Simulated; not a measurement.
# MnSe (Fm-3m): equation of state

The task here is to estimate one member of a computed series from the others.

The COD entry's cell or inner coordinates are ideal or old and differ from later refinements, so a difference from it is no clean test against experiment.

Computed with an electronic-structure code (DFT PBE, scalar-relativistic, plane waves, PAW, unless a step's input says otherwise).

### The system as given

It takes space group R-3m (No. 166, trigonal). The conventional cell has a = 3.822 Å, b = 3.822 Å, c = 9.322 Å, α = 90.00°, β = 90.00°, γ = 120.00°. Mn (site symmetry -3m) is surrounded by 6 Se at 2.70 Å. Around Se (site symmetry -3m) lie 6 Mn at 2.70 Å.

Coordinates:

```
Mn Se
1.0
    -2.68716   -2.68716    5.39001
    -5.39001   -2.68716    2.68716
    -2.68716   -5.39001    2.68716
Mn Se
2 2
Direct
  0.00000 0.00000 0.00000
  0.50000 0.50000 0.50000
  0.25000 0.25000 0.25000
  0.75000 0.75000 0.75000
```

This cell comes from an earlier session at PBE: 19.659 Å³/atom at 0.00 GPa, on a 10×10×10 mesh. The large moments point both ways and cancel.

Volume factors to run: 0.980, 1.020, 0.960, 1.040.

The first run:

The input, input.yaml:

```yaml
crystal:
  lattice:
    - [-2.6691256938, -2.6691256938, 5.3538330754]
    - [-5.3538330754, -2.6691256938, 2.6691256938]
    - [-2.6691256938, -5.3538330754, 2.6691256938]
  atoms:
    - { symbol: Mn, position: [0.0, 0.0, 0.0], spin: 4.58 }
    - { symbol: Se, position: [1.2499996418, -0.7500003582, -0.7500003582] }
    - { symbol: Mn, position: [0.5, 0.5, 0.5], spin: -4.58 }
    - { symbol: Se, position: [1.7500003582, -0.2499996418, -0.2499996418] }
basis:
  ecutwfc: 420
  ecutrho_ratio: 4
kpoints:
  mp_grid: { grid: [10, 10, 10] }
hamiltonian:
  xc: pbe
scf:
  occupations: { method: gaussian, width: 0.05 }
output:
  forces: true
  stress: true
  eigenvalues: true
  populations: true
magnetization:
  spin_polarized: true
relax:
  f_tol: 0.01
  max_steps: 40
  cell: { stress_tol: 0.1, fix: [volume] }
```

Started as:

```
$ dft run input.yaml --threads 2 --pin off --max-ram 5120MiB --backend cpu --events-out ev --progress --plain --runs-dir out
```

Among the steps run: Volume × 0.980; At 1.020 of the relaxed volume; Scaling the volume by 0.960; Volume × 1.040.

One of the session's tables, all rows but one given; the rest of the session is left out.

It belongs to the step «The fit». 

```
volume (Å³/atom)  energy (meV/atom)  pressure (GPa)  gap (eV)  moment of atom 1 (μB)
          18.873               7.03            2.96      0.46                   4.10
          19.266               1.70            1.41      0.53                   4.13
          19.659               0.00            0.00      0.60                   4.16
          20.053                  ?               ?         ?                      ?
          20.446               6.18           -2.44      0.72                   4.22
```

Estimate the missing values for volume (Å³/atom) = 20.053.

Worked estimate for «energy (meV/atom)». A straight line through the neighbours (19.659, 0.00) and (20.446, 6.18) gives 0.00 + (6.18 − 0.00) × (20.053 − 19.659) / (20.446 − 19.659) = 3.09; a parabola fitted to 3 rows on both sides gives 1.50.

The run gave: energy (meV/atom): 1.60; pressure (GPa): -1.28; gap (eV): 0.66; moment of atom 1 (μB): 4.19. In «energy (meV/atom)» the line misses by +1.49 and the parabola by -0.10.

To keep in mind: Warnings in the runs' records: stability check not made.

Time and hardware: 5 of the runs behind this (inputs of 4 atoms) took 2.3 to 3.8 min of wall time each (median 2.5 min), on 2 threads of AMD EPYC (Zen 3). The hosts were shared, and the program was a development build.
